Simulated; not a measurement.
# ZrO2 (P2_1/c): notebook

One crystal, ZrO2, is run at these levels: PBE+D4, RPBE+D4; tasks: relaxation of cell and atoms.

All numbers are computed with an electronic-structure code; they aren't measurements. Logs are shortened: lines on timing, memory, paths and dates and some standing lists are left out, and cuts for length are marked.

### 1 Starting point

Symmetry: P2_1/c, No. 14, monoclinic system. The conventional cell has a = 5.149 Å, b = 5.202 Å, c = 5.323 Å, α = 90.00°, β = 99.16°, γ = 90.00°. Zr (site symmetry 1) is surrounded by 7 O at 2.05 to 2.27 Å. O (site symmetry 1) has 3 Zr at 2.05 to 2.16 Å as nearest neighbours. O (site symmetry 1) has 4 Zr at 2.15 to 2.27 Å as nearest neighbours.

### 2 Relaxation of cell and atoms, PBE+D4

input.yaml

```yaml
crystal:
  lattice:
    - [5.1487, 0.0, 0.0]
    - [0.0, 5.2023, 0.0]
    - [-0.8477618041, 0.0, 5.2551587544]
  atoms:
    - { symbol: Zr, position: [0.2762, 0.4603, 0.709] }
    - { symbol: Zr, position: [0.7238, 0.9603, 0.791] }
    - { symbol: Zr, position: [0.7238, 0.5397, 0.291] }
    - { symbol: Zr, position: [0.2762, 0.0397, 0.209] }
    - { symbol: O, position: [0.0694, 0.1685, 0.8463] }
    - { symbol: O, position: [0.9306, 0.6685, 0.6537] }
    - { symbol: O, position: [0.9306, 0.8315, 0.1537] }
    - { symbol: O, position: [0.0694, 0.3315, 0.3463] }
    - { symbol: O, position: [0.449, 0.7441, 0.9792] }
    - { symbol: O, position: [0.551, 0.2441, 0.5208] }
    - { symbol: O, position: [0.551, 0.2559, 0.0208] }
    - { symbol: O, position: [0.449, 0.7559, 0.4792] }
hamiltonian:
  xc: pbe
  pseudopotentials: { kind: paw }
  dispersion: d4
kpoints:
  mp_grid: { grid: [5, 5, 5] }
scf:
  occupations: { method: fermi_dirac, width: 0.05 }
output:
  forces: true
  stress: true
relax:
  f_tol: 0.01
  max_steps: 40
  cell: { stress_tol: 0.05 }
```

Potentials or basis: built-in PAW.

The run is started by

```sh
dft run input.yaml --threads 2 --pin off --max-ram 5120MiB --backend cpu --events-out ev --progress --plain --runs-dir out
```

Output:

```text
Warning: RAYON_NUM_THREADS=2 ignored (pool sized by the plan → 2); use --threads N
Engine: dft, aarch64-unknown-linux-gnu
Pseudopotentials: kind: paw
Pseudopotential: Zr, paw, valence charge 12, recommended cutoff 420 eV (normal), Zr.paw
Pseudopotential: O, paw, valence charge 6, recommended cutoff 420 eV (normal), O.paw
Functional definition: PBE
  parameter kappa = 0.804
  parameter beta = 0.06672455060314922
  exchange = pbe_x(kappa = kappa, mu = beta*pi^2/3)
  correlation = pbe_c(beta = beta)
Crystal: 12 atoms, lattice volume = 140.760 Å³
Basis set: ecut = 420 eV, 2755 PW (Γ), exchange–correlation on 72×72×72 points (8 copies of the dense FFT grid, shifted against one another)
Bands: 60, of which v1, the nominal top of the filled ones, is band 48 counted from 1 (47 counted from 0)
Symmetry: 4 space group operations
Space group: P21/c (ITA 14), of the structure as read, at distance tolerance 5.2e-5 Å
k-points: 39 of 125
Non-local potential: Zr, projectors of the file, l = 0: 3, l = 1: 2, l = 2: 2, l = 3: 2
Non-local potential: O, projectors of the file, l = 0: 2, l = 1: 2, l = 2: 1
PAW form: soft (Blöchl's): semilocal exchange-correlation on the pseudo side does not see the compensation charge
PAW one-centre angular grid: Zr, 590 points (default); XC on 64 Gauss nodes
PAW one-centre angular grid: O, 110 points (default); XC on 64 Gauss nodes
Initial density: superposition of atomic densities (neutral atoms: chi_scale 0, normalization atom), corrected by the library's trained network
Initial wavefunctions: pseudopotential atomic-orbital guess
Functional: x = pbe(κ = 0.804, μ = 0.2195149727645171), c = pbe(β = 0.06672455060314922)
SCF iter   1: F=—  HF=-21298.470601 eV  |F-HF|=—  |Δ(HF+E_count)|=         —  Δρ=3.53e-3  dr2=5.85e-3  ethr=1.77e-3  ⟨swp⟩=5.1  Hψ=8966  notcnv=0  defer=12
preconditioner: auto → Resta (q_TF=auto, 2.560 Å⁻¹)  ε∞=4.1  [insulator: Δε(μ)=3.699 eV  Ē_g=16.706 eV  σ=0.050 eV  W_gap=1.00  n_scr=34 (ndim 8)  ℏωp=29.4 eV  f_vac=0.028  D(μ)=0.00/eV (n_scr^D=0)  ε∞_Penn≈4.1]
SCF iter   2: F=—  HF=-21298.471171 eV  |F-HF|=—  |Δ(HF+E_count)|=   5.70e-4  Δρ=1.83e-3  dr2=1.18e-3  ethr=6.09e-6  ⟨swp⟩=2.0  Hψ=4558  notcnv=0  defer=22
SCF iter   3: F=—  HF=-21298.472121 eV  |F-HF|=—  |Δ(HF+E_count)|=   9.49e-4  Δρ=7.47e-4  dr2=3.17e-4  ethr=1.23e-6  ⟨swp⟩=2.0  Hψ=3132  notcnv=0  defer=22
SCF iter   4: F=—  HF=-21298.472367 eV  |F-HF|=—  |Δ(HF+E_count)|=   2.46e-4  Δρ=9.39e-5  dr2=7.11e-6  ethr=3.31e-7  ⟨swp⟩=2.0  Hψ=3345  notcnv=0  defer=22
SCF iter   5: F=—  HF=-21298.472335 eV  |F-HF|=—  |Δ(HF+E_count)|=   3.16e-5  Δρ=5.39e-5  dr2=3.26e-6  ethr=7.41e-9  ⟨swp⟩=2.0  Hψ=3822  notcnv=0  defer=22
SCF iter   6: F=—  HF=-21298.472335 eV  |F-HF|=—  |Δ(HF+E_count)|=   1.84e-7  Δρ=1.52e-5  dr2=3.15e-7  ethr=3.39e-9  ⟨swp⟩=2.0  Hψ=3208  notcnv=0  defer=22
SCF iter   7: F=-21298.472335 eV  HF=-21298.472335 eV  |F-HF|=2.80e-8  |Δ(HF+E_count)|=   1.49e-7  Δρ=4.14e-6  dr2=2.51e-8  ethr=1.04e-10  ⟨swp⟩=4.0  Hψ=7175  notcnv=0
SCF 1 converged in 7 iterations: F = -21298.472335 eV  dr2 = 2.51e-8
relax step   1: F+E_penalty+E_count = -21298.47233508 eV  Δ(F+E_penalty+E_count) = +0.000e0 eV  max|allowed force component| = 1.164e-1 eV/Å  Δτ_max = 0.0000 Å  P = +1.491 GPa  Ω = 140.760 Å³  (7 SCF iters, dr2 threshold 1.00e-7 eV, accepted)
Crystal: 12 atoms, lattice volume = 141.804 Å³
Basis set: ecut = 420 eV, 2771 PW (Γ), exchange–correlation on 72×72×72 points (8 copies of the dense FFT grid, shifted against one another)
[... 81 lines left out ...]
basis re-selected at this cell: Δ(F+E_penalty+E_count) = -8.817e-5 eV, ΔP = +0.001 GPa vs the last step (what re-selecting the basis moved, of the pressure what is left beyond the Pulay correction that the steps carried, after the strain that the cell walked since its last selection, with what the two solves' SCF thresholds leave and, on support functions, any second-order correction that the steps lacked; it is no measure of the basis error at this ecutwfc). This SCF's stress stands 6.63e-3 GPa from its target on what of the cell is left free (relax.cell.stress_tol is 5.00e-2 GPa) and its largest allowed force component is 5.55e-4 eV/Å (relax.f_tol is 1.00e-2 eV/Å): within both
SCF converged after 5 iterations
Free energy (F): -21298.486334 eV
Harris-Foulkes:  -21298.486334 eV  (|F-HF|=2.91e-11)
Internal energy: -21298.486334 eV  (E = F + TS)
E sigma→0 (E₀):  -21298.486334 eV
Fermi energy:    12.243013 eV
--- Per-component energies (eV) ---
  E_band       = -372.582783
  E_kinetic    = 2749.441651
  E_local      = -5101.683103  (includes V_loc(G=0)·N_el)
  E_nonlocal   = 685.681308
  E_hartree    = 1712.052881
  E_xc         = -1246.863942
  E_vxc        = -1529.854728  (∫ρ·V_xc dr)
  E_paw        = -13075.777148  (= ΣΔE_a)
  E_vpaw       = -600.293662  (= ΣTr[D̂ρ^β])
  E_aug_tail   = 0.019920  (compensation charges beyond the density's cutoff)
  E_ewald      = -7018.981583
  E_disp       = -2.376317  (pairwise vdW)
  E_smearing   = -0.000000  (= −TS)
  E_closure    = 0.000000  (closes the sum)
  Σ components = -21298.486334   (vs F -21298.486334, Δ=0.00e0)
--- Forces (eV/Å), atoms counted from 1 ---
  atom   1  Zr     0.00055526     0.00003174     0.00041180
  atom   2  Zr    -0.00055526     0.00003174    -0.00041180
  atom   3  Zr    -0.00055526    -0.00003174    -0.00041180
  atom   4  Zr     0.00055526    -0.00003174     0.00041180
  atom   5  O     -0.00012543     0.00019784    -0.00007964
  atom   6  O      0.00012543     0.00019784     0.00007964
  atom   7  O      0.00012543    -0.00019784     0.00007964
  atom   8  O     -0.00012543    -0.00019784    -0.00007964
  atom   9  O     -0.00007304    -0.00010836    -0.00015773
  atom  10  O      0.00007304    -0.00010836     0.00015773
  atom  11  O      0.00007304     0.00010836     0.00015773
  atom  12  O     -0.00007304     0.00010836    -0.00015773
  max |Σ_I F_I| component: 2.17e-19 eV/Å
--- Stress (GPa, compression-positive) ---
        0.006036       0.000000      -0.001697
        0.000000       0.002242       0.000000
       -0.001697       0.000000       0.001800
  P = ⅓ Tr σ = 0.0034 GPa (0.034 kbar)
--- Relaxed structure (7 steps of the walk, 7 accepted, 2 SCFs on fresh bases) ---
  F+E_penalty+E_count = -21298.48633398 eV   max|allowed force component| = 5.553e-4 eV/Å   (the final SCF, on the basis selected at the relaxed cell)
  cell:  # Å, volume = 141.6964 Å³
    - [5.153221406290686, 3.307418850709944e-33, -0.014206008363210669]
    - [3.44295703177273e-33, 5.228738443442199, -4.622612756162289e-33]
    - [-0.8630060220130785, -5.214166235469057e-33, 5.261136090111859]
  atoms:
    - { symbol: Zr, position: [0.2763753266833032, 0.4571726627466983, 0.7098428632286035] }
    - { symbol: Zr, position: [0.7236246733166968, 0.9571726627466984, 0.7901571367713969] }
    - { symbol: Zr, position: [0.7236246733166968, 0.5428273372533016, 0.2901571367713966] }
    - { symbol: Zr, position: [0.27637532668330317, 0.04282733725330161, 0.20984286322860346] }
    - { symbol: O, position: [0.06875473364130825, 0.16658885929815317, 0.8436178565096917] }
    - { symbol: O, position: [0.9312452663586919, 0.6665888592981531, 0.6563821434903081] }
    - { symbol: O, position: [0.931245266358692, 0.833411140701847, 0.15638214349030824] }
    - { symbol: O, position: [0.06875473364130827, 0.33341114070184685, 0.34361785650969184] }
    - { symbol: O, position: [0.4490647645601606, 0.7424831078515394, 0.9778920892356581] }
    - { symbol: O, position: [0.5509352354398396, 0.24248310785153943, 0.5221079107643419] }
    - { symbol: O, position: [0.5509352354398395, 0.25751689214846063, 0.022107910764341893] }
    - { symbol: O, position: [0.44906476456016065, 0.7575168921484606, 0.4778920892356582] }
```

It took 84 s on 2 threads of Arm Neoverse V1, shared host; peak memory 0.58 GiB.

Results:

```yaml
Free_energy: -21298.4863 eV
Relaxed_volume: 11.81 Å³/atom
Relaxed_cell: a = 5.153 Å, b = 5.229 Å, c = 5.331 Å, α = 90.00°, β = 99.47°, γ = 90.00°
Space_group_after_relaxing_to_0.05_Å: P2_1/c (No. 14)
Energy_gained_by_relaxing: 1.2 meV/atom
Ionic_steps: 9
Pressure_after_relaxing: 0.0 GPa
Band_gap_on_the_k_mesh: 3.68 eV
```

The path:
```
step  energy change (eV)  largest force (eV/Å)  volume (Å³)
   1              0.0000                0.1376       140.76
   2             -0.0055                0.1019       141.80
   3             -0.0078                0.0675       141.81
   4             -0.0097                0.0291       141.67
   5             -0.0101                0.0073       141.66
   6             -0.0101                0.0023       141.66
   7             -0.0140                0.0026       141.66
   8             -0.0139                0.0007       141.70
   9             -0.0140                0.0007       141.70
```

Final structure:
```
Zr O
1.0
     5.15322    0.00000   -0.01421
     0.00000    5.22874    0.00000
    -0.86301    0.00000    5.26114
Zr O
4 8
Cartesian
  0.8116 2.3904 3.7307
  3.0471 5.0048 4.1468
  3.4786 2.8383 1.5163
  1.2431 0.2239 1.1001
  -0.3737 0.8710 4.4374
  4.2325 3.4854 3.4401
  4.6640 4.3577 0.8095
  0.0578 1.7433 1.8068
  1.4702 3.8822 5.1384
  2.3885 1.2679 2.7391
  2.8200 1.3465 0.1085
  1.9017 3.9609 2.5079
```

Caveat: odd divisions of the mesh miss points on the zone boundary, where band edges often lie, so the gap on the mesh can be too wide; the plane-wave basis is chosen anew once the cell has moved, so the energies of steps on either side of that aren't comparable; the pressure holds a Pulay correction of +0.7 GPa for the finite cutoff. A k mesh can miss the band edges.

### 3 Relaxation of cell and atoms, RPBE+D4

input.yaml, as its differences from that of step 2:

```diff
@@ -19,3 +19,3 @@
 hamiltonian:
-  xc: pbe
+  xc: rpbe
   pseudopotentials: { kind: paw }
```

Potentials or basis: built-in PAW.

The run is started by

```sh
dft run input.yaml --threads 2 --pin off --max-ram 5120MiB --backend cpu --events-out ev --progress --plain --runs-dir out
```

Wall time 1.8 min (2 threads of Arm Neoverse V1, shared host); peak memory 0.58 GiB.

It converged, with:

```
Free energy                            : -21341.8226 eV
Relaxed volume                         : 11.75 Å³/atom
Relaxed cell                           : a = 5.133 Å, b = 5.246 Å, c = 5.303 Å, α = 90.00°, β = 99.05°, γ = 90.00°
Space group after relaxing (to 0.05 Å) : P2_1/c (No. 14)
Energy gained by relaxing              : 1.6 meV/atom
Ionic steps                            : 10
Pressure after relaxing                : 0.0 GPa
Band gap on the k mesh                 : 3.77 eV
```

Step by step:
```
step  energy change (eV)  largest force (eV/Å)  volume (Å³)
   1              0.0000                0.1565       140.76
   2             -0.0065                0.1099       141.67
   3             -0.0095                0.0755       141.74
   4             -0.0136                0.0455       141.56
   5             -0.0165                0.0201       141.19
   6             -0.0171                0.0038       141.09
   7             -0.0186                0.0039       141.09
   8             -0.0188                0.0035       141.03
   9             -0.0189                0.0003       141.01
  10             -0.0186                0.0003       141.01
```

Final structure:
```yaml
crystal:
  lattice:
    - [5.13304, 0.00000, 0.00562]
    - [0.00000, 5.24555, 0.00000]
    - [-0.83945, 0.00000, 5.23616]
  atoms:
    - { symbol: Zr, position: [0.27633, 0.45817, 0.71041] }
    - { symbol: Zr, position: [0.72367, 0.95817, 0.78959] }
    - { symbol: Zr, position: [0.72367, 0.54183, 0.28959] }
    - { symbol: Zr, position: [0.27633, 0.04183, 0.21041] }
    - { symbol: O, position: [0.07418, 0.15666, 0.83509] }
    - { symbol: O, position: [0.92582, 0.65666, 0.66491] }
    - { symbol: O, position: [0.92582, 0.84334, 0.16491] }
    - { symbol: O, position: [0.07418, 0.34334, 0.33509] }
    - { symbol: O, position: [0.44737, 0.74159, 0.97912] }
    - { symbol: O, position: [0.55263, 0.24159, 0.52088] }
    - { symbol: O, position: [0.55263, 0.25841, 0.02088] }
    - { symbol: O, position: [0.44737, 0.75841, 0.47912] }
```

Caveat: odd divisions of the mesh miss points on the zone boundary, where band edges often lie, so the gap on the mesh can be too wide; the plane-wave basis is chosen anew once the cell has moved, so the energies of steps on either side of that aren't comparable; the pressure holds a Pulay correction of +0.6 GPa for the finite cutoff; the PAW data sets come from PBE, with cores solved anew for the run's functional, which leaves a small shift of forces and pressure. RPBE gaps usually lie below the measured ones, often by a third to a half.
